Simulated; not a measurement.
AlGaN$_{2}$: the gap under strain

AlGaN$_{2}$, P3m1, a = 3.147 Å, c = 5.096 Å. The structure is a Materials Project entry; whether it is the stable form wasn't checked. The program: PBEsol, PAW, 420 eV, Γ-centred 12×12×6 mesh on 4 atoms, Gaussian smearing 0.02 eV; no spin polarisation. Series: strain along c alone, the other axes held, atoms relaxed; x is the strain in per cent. The gap is sought over the whole zone.

| x (%) | gap y (eV) |
| --- | --- |
| -6.0 | ? |
| -4.0 | 3.030 |
| -2.0 | 2.980 |
| 0.0 | 2.816 |
| 2.0 | 2.595 |
| 4.0 | 2.363 |
| 6.0 | 2.125 |

Fit y = E0 + c1 x + c2 x² to the other rows, give the deformation potential for this strain, and predict the missing gap.

Least squares on the rows shown. y = 2.8035 − 0.083421 x − 0.0054107 x². The deformation potential is 100 c1 = -8.34 eV per unit strain. The two rows next to zero alone give -9.61 eV per unit strain, the better figure for small strains. With a term in x³ added, the coefficient of x becomes -0.09692, 16 % more, which shows how far this figure hangs on the form. At x = -6.0 the fit asked for gives 3.109 eV. The run gave 3.064 eV, so the fit is 0.045 eV too high, 4.8 % of the span of the series, against an rms of 0.021 eV on the fitted rows. The row lies outside the fitted range. With a term in x³ added, a fit to the same known rows predicts 2.951 eV, which misses by about as much or more on the other side: the known rows don't fix the higher terms. Also, the valence top alone changes its slope among the fitted rows, as when another band takes over that edge, which can bend the series.

Semilocal functionals give gaps under the measured ones; changes of the gap mostly carry over better.

Run times: 14 of the runs behind this (inputs of 4 atoms) took 6.4 to 48 s of wall time each (median 11 s), on one thread of Arm Neoverse V2. Among them: PBEsol single point, 6.4 s; PBEsol relaxation (6 runs), 26 to 48 s each. Launch command: `dft run input.yaml --threads 1 --pin off --max-ram 2560MiB --backend cpu --events-out ev --progress --plain --runs-dir out`. This isn't a like-for-like benchmark. The hosts were shared with other jobs. The program was a development build.
